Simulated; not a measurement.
Input and command of a calculation (plane waves; scalar-relativistic PAW potentials unless the input names others):

```yaml
crystal:
  lattice:
    - [0.0, 7.3617871071, -7.4744493696]
    - [6.375494652, -3.6808935536, -7.4744493696]
    - [-6.375494652, -3.6808935536, -7.4744493696]
  atoms:
    - { symbol: Fe, position: [1.0008052187, 0.2508052187, 0.7508052187], spin: 1.0 }
    - { symbol: W, position: [0.2510951768, 0.9962515344, 0.7500592546] }
    - { symbol: W, position: [0.5000207163, 0.7500207163, 0.7484867589] }
    - { symbol: W, position: [1.0000592546, 0.5010951768, 0.4962515344] }
    - { symbol: W, position: [0.7462515344, 0.5010951768, 0.7500592546] }
    - { symbol: W, position: [0.2510951768, 0.2500592546, 0.4962515344] }
    - { symbol: W, position: [0.4992823187, 0.999592366, 0.499592366] }
    - { symbol: W, position: [0.9984867589, 0.7500207163, 0.2500207163] }
    - { symbol: W, position: [0.749592366, 0.7492823187, 0.499592366] }
    - { symbol: W, position: [0.2494271731, 0.4994271731, 0.2494181029] }
    - { symbol: W, position: [0.5000207163, 0.2484867589, 0.2500207163] }
    - { symbol: W, position: [1.0000592546, 0.9962515344, 1.0010951768] }
    - { symbol: W, position: [0.749592366, 0.999592366, 0.2492823187] }
    - { symbol: W, position: [0.2494271731, 0.7494181029, 0.9994271731] }
    - { symbol: W, position: [0.4994181029, 0.4994271731, 0.9994271731] }
    - { symbol: W, position: [0.7462515344, 0.2500592546, 1.0010951768] }
    - { symbol: S, position: [0.5963038863, 0.8463038863, 0.3463038863] }
    - { symbol: S, position: [0.8448935452, 0.596180541, 0.3457439668] }
    - { symbol: S, position: [0.0961514529, 0.3461514529, 0.3453609629] }
    - { symbol: S, position: [0.5957439668, 0.0948935452, 0.096180541] }
    - { symbol: S, position: [0.346180541, 0.0948935452, 0.3457439668] }
    - { symbol: S, position: [0.8448935452, 0.8457439668, 0.096180541] }
    - { symbol: S, position: [0.095894936, 0.5962700343, 0.0962700343] }
    - { symbol: S, position: [0.5953609629, 0.3461514529, 0.8461514529] }
    - { symbol: S, position: [0.3462700343, 0.345894936, 0.0962700343] }
    - { symbol: S, position: [0.8511537691, 0.1011537691, 0.8436730645] }
    - { symbol: S, position: [0.0961514529, 0.8453609629, 0.8461514529] }
    - { symbol: S, position: [0.5957439668, 0.596180541, 0.5948935452] }
    - { symbol: S, position: [0.3462700343, 0.5962700343, 0.845894936] }
    - { symbol: S, position: [0.8511537691, 0.3436730645, 0.6011537691] }
    - { symbol: S, position: [0.0936730645, 0.1011537691, 0.6011537691] }
    - { symbol: S, position: [0.346180541, 0.8457439668, 0.5948935452] }
    - { symbol: S, position: [0.7361428348, 0.9861428348, 0.4861428348] }
    - { symbol: S, position: [0.986162595, 0.7365767926, 0.4869136567] }
    - { symbol: S, position: [0.2362283478, 0.4862283478, 0.4857863042] }
    - { symbol: S, position: [0.7369136567, 0.236162595, 0.2365767926] }
    - { symbol: S, position: [0.4865767926, 0.236162595, 0.4869136567] }
    - { symbol: S, position: [0.986162595, 0.9869136567, 0.2365767926] }
    - { symbol: S, position: [0.2358303237, 0.7361646271, 0.2361646271] }
    - { symbol: S, position: [0.7357863042, 0.4862283478, 0.9862283478] }
    - { symbol: S, position: [0.4861646271, 0.4858303237, 0.2361646271] }
    - { symbol: S, position: [0.9860165346, 0.2360165346, 0.9740111197] }
    - { symbol: S, position: [0.2362283478, 0.9857863042, 0.9862283478] }
    - { symbol: S, position: [0.7369136567, 0.7365767926, 0.736162595] }
    - { symbol: S, position: [0.4861646271, 0.7361646271, 0.9858303237] }
    - { symbol: S, position: [0.9860165346, 0.4740111197, 0.7360165346] }
    - { symbol: S, position: [0.2240111197, 0.2360165346, 0.7360165346] }
    - { symbol: S, position: [0.4865767926, 0.9869136567, 0.736162595] }
  host:
    lattice:
      - [1.593873663, 0.9202233884, 7.4744493696]
      - [-1.593873663, 0.9202233884, 7.4744493696]
      - [0.0, -1.8404467768, 7.4744493696]
    atoms:
      - { symbol: W, position: [0.0006774491, 0.0006774491, 0.0006774491] }
      - { symbol: S, position: [0.4040742703, 0.4040742703, 0.4040742703] }
      - { symbol: S, position: [0.2639482806, 0.2639482806, 0.2639482806] }
total_charge: -1
basis:
  ecutwfc: 420
  xc_grid: 2
kpoints:
  mp_grid: { grid: [2, 2, 2], shift: [0.5, 0.5, 0.5] }
hamiltonian:
  xc: pbe
scf:
  occupations: { method: gaussian, width: 0.01 }
  max_iter: 50
output:
  forces: true
  EIGENVALUES: true
magnetization:
  spin_polarized: true
relax:
  adjacent_minimum: "off"
  f_tol: 0.025
  max_steps: 45
```

```bash
dft run input.yaml --threads 4 --pin off --max-ram 10240MiB --backend cpu --events-out ev --progress --plain --runs-dir out
```

Task: Will this input run?

Result: The program refuses it, because of a misspelt key (the key output.eigenvalues typed as EIGENVALUES). With the key spelt rightly it is accepted.

Abridged log:
```
Error: YAML parse error: error: line 77 column 3: unknown field `EIGENVALUES`, expected one of write_density, write_potential, write_potential_components, volumetric_format, write_bands, fatbands, populations, hubbard, elf, band_densities, bader, dos, optics, efg, charged_corrections, wannier, polarization, topological_invariants, transmission, current_voltage, crpa, pair_interaction, rpa_energy, embedding, core_levels, xc_energy_on_converged_density, boltztrap, local_orbitals, orbitals, eigenstates, states_by_energy, atomic_orbital_hamiltonian, active_space, given_orbital_levels, support_matr ...
  --> <input>:77:3
   |
75 | output:
76 |   forces: true
77 |   EIGENVALUES: true
   |   ^ unknown field `EIGENVALUES`, expected one of write_density, write_potential, write_potential_components, volumetric_format, write_bands, fatbands, populations, hubbard, elf, band_densities, bader, dos, optics, efg, charged_corrections, wannier, polarization, topological_invariants, transmission, current_voltage, crpa, pair_interaction, rpa_energy, embedding, core_levels, xc_energy_on_converged_density, boltztrap, local_orbitals, orbitals, eigenstates, states_by_energy, atomic_orbital_hamiltonian, active_space, given_orbital_levels, support_matrices, forces, stress, cutoff_correction,  ...
78 | magnetization:
79 |   spin_polarized: true
   |
```